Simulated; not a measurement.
WSe₂: W vacancy

Theory: DFT PBE+D3(BJ), scalar-relativistic, plane waves, PAW. Run with 420 eV cutoff, 2×2×2 k-mesh, Gaussian smearing of 0.01 eV, collinear spin.

Host crystal, relaxed:

```yaml
crystal:
  lattice:
    - [3.27904, 0.00000, 0.00000]
    - [-1.63952, 2.83973, 0.00000]
    - [0.00000, 0.00000, 12.79282]
  atoms:
    - { symbol: W, position: [0.66667, 0.33333, 0.25002] }
    - { symbol: W, position: [0.33333, 0.66667, 0.74998] }
    - { symbol: Se, position: [0.33333, 0.66667, 0.38168] }
    - { symbol: Se, position: [0.66667, 0.33333, 0.88164] }
    - { symbol: Se, position: [0.33333, 0.66667, 0.11836] }
    - { symbol: Se, position: [0.66667, 0.33333, 0.61832] }
```

Supercell of 42 atoms, rows in host cell vectors: 3 1 0; -2 -3 0; 0 0 -1. Atoms relax at the host's cell, keeping the symmetry that the supercell leaves at the site. The cell is small, so energies carry finite-size errors of tenths of an eV. The host's Kohn–Sham gap is 0.87 eV. Atoms are taken from and returned to the elements' standard states. Charged cells are corrected for image charges with the computed static dielectric tensor (mean 13.2) and aligned with the host's potential at far atoms (alignment terms reach 1.42 eV). No band-filling term is added, and the Fermi level counts from the host's valence band top.

Spin-orbit coupling is left out, which matters for the bands and energies of heavy elements.

Defect: W vacancy at (0.667, 0.333, 0.250) of the host cell.

(1) What is the formation energy of the neutral defect?

(2) Does the neutral defect carry a moment, and how do its surroundings relax?

(3) Charges 0, -1, -2, -3 were computed. Which is stable where in the gap?

## Answers

(1) 5.39 eV.

(2) It changes the cell's moment by 2.50 μB (a fraction, from partly filled bands). The nearest neighbours before are 6 Se at 2.53 Å; after relaxation the atoms near the site are 6 Se at 2.49 Å; the largest move is 0.05 Å.

(3) Among the charges computed the stable one is 0 at the valence band top, changing to -1 at 0.27 eV, changing to -2 at 0.54 eV. In charge -3 the extra carrier would gain by moving to a band edge of the host, so it isn't bound in the gap. In charge -1, -2, -3 the cell has partly filled bands: a level of the defect may be part filled, the carrier may sit in the host's bands, or levels may cross between the k points, so transitions that involve it are doubtful. Levels between neighbouring charges: (0/-1) 0.27 eV, (-1/-2) 0.54 eV, (-2/-3) 0.99 eV.

Wall times, where recorded: PBE+D3(BJ) cell relaxation, 6.8 s on one thread (processor not recorded); PBE+D3(BJ) single point (42 atoms), 11 s on 4 threads of Intel Xeon 6975P-C (Granite Rapids); PBE+D3(BJ) relaxation (3 runs, 41 to 42 atoms), 11 to 14 min each on 4 threads of Arm Neoverse V1. Launch command of the longest: `dft run input.yaml --threads 4 --pin off --max-ram 10240MiB --backend cpu --events-out ev --progress --plain --runs-dir out`. This isn't a like-for-like benchmark. Some machines were shared with other jobs. The program was a development build.
